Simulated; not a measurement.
Crystal: CaIn.

```
In Ca
1.0
     3.84337    0.00000    0.00000
     0.00000    3.84337    0.00000
     0.00000    0.00000    3.84337
In Ca
1 1
Direct
  0.50000 0.50000 0.50000
  0.00000 0.00000 0.00000
```

The cell comes from a database or a generator and needn't be the stable form of this composition.

Program: an electronic-structure code. Alike in all runs: task single point; potentials or basis built-in PAW; cell as given; k mesh 7 × 7 × 7; cutoff (eV) 420.

Order these runs on this cell by their pressure, lowest first.
A. level PBEsol+D3(BJ); spin collinear, ferromagnetic start; fixed moment (μB) 3; smearing gaussian 0.05 eV
B. level LDA; spin off; smearing gaussian 0.05 eV
C. level PBE; spin off; smearing gaussian 0.1 eV

B (-3.3 GPa), C (0.5 GPa), A (3.4 GPa).

Caveats: the PAW data sets come from PBE, with cores solved anew for the run's functional, which leaves a small shift of forces and pressure (some runs); the total moment is fixed, so each spin has its own Fermi level (some runs); the thresholds are loose for stress (some runs).

Wall times with 2 atoms in the input: PBE single point, 0.69 s; LDA single point, 0.73 s; PBEsol+D3(BJ) single point, 1.6 s. They ran on 2 threads of Arm Neoverse V2. This isn't a like-for-like benchmark. The hosts were shared, and the program was a development build.
